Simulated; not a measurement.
NaCNO: what symmetry allows forces and stress to be

```yaml
crystal:
  lattice:
    - [4.67985, -4.71329, 0.04852]
    - [4.67985, 4.71329, 0.04852]
    - [-4.31353, 0.00000, 4.54543]
  atoms:
    - { symbol: Na, position: [0.95164, 0.95164, 0.42773] }
    - { symbol: C, position: [0.00810, 0.00810, 0.00251] }
    - { symbol: N, position: [0.12417, 0.12417, 0.27818] }
    - { symbol: O, position: [0.89610, 0.89610, 0.74158] }
```

All numbers below come from DFT PBE, scalar-relativistic, plane waves, PAW.

Settings: cutoff 420 eV, Γ-centred mesh 4×4×6 on the computed 4-atom cell, Gaussian smearing of 0.02 eV; no spin polarisation.

This distorted cell has space group Cm, with 2 operations.

Q: Without a calculation: in which directions can each atom feel a force?

A: A force must be left unchanged by every operation that keeps its atom in place, so it lies in the space that those operations leave fixed. Atoms that the group maps onto each other feel forces of one size.
| atom | site symmetry | operations at the site | equivalent to atom | allowed force (Cartesian) |
| --- | --- | --- | --- | --- |
| Na1 | m | 2 | 1 | in the plane normal to (0.00, 1.00, 0.00) |
| C2 | m | 2 | 2 | in the plane normal to (0.00, 1.00, 0.00) |
| N3 | m | 2 | 3 | in the plane normal to (0.00, 1.00, 0.00) |
| O4 | m | 2 | 4 | in the plane normal to (0.00, 1.00, 0.00) |

That leaves 8 independent force components of 12, tied by 2 conditions that the forces sum to zero, so 6 remain. A relaxation in this cell that keeps the symmetry moves the atoms in these directions alone.

Q: And the stress tensor?

A: It must be invariant under the point group, which leaves 4 independent components: yz, xy vanish.

Q: Do the computed values obey this?

A: Yes. Forces (eV/Å):
```
Na1  0.125  0.000  0.136
C2  -0.775  0.000  6.351
N3   0.026  0.000 -4.813
O4   0.624  0.000 -1.674
```

Stress (GPa, compression positive, xx yy zz yz xz xy): -1.31 -0.17 -3.76 0.00 0.65 0.00. The program imposes the same operations on density, forces and stress, so this confirms the analysis and is no independent test of the calculation.

The cell holds chains, and where no dispersion correction was added their binding is poorly described.

Cost: the PBE single point behind this (4 atoms in its input) needed 29 s of wall time on one thread (processor not recorded). Command: `dft run input.yaml --threads 1 --pin off --max-ram 1331MiB --backend cpu --events-out ev --progress --plain --runs-dir out`. The program was a development build.
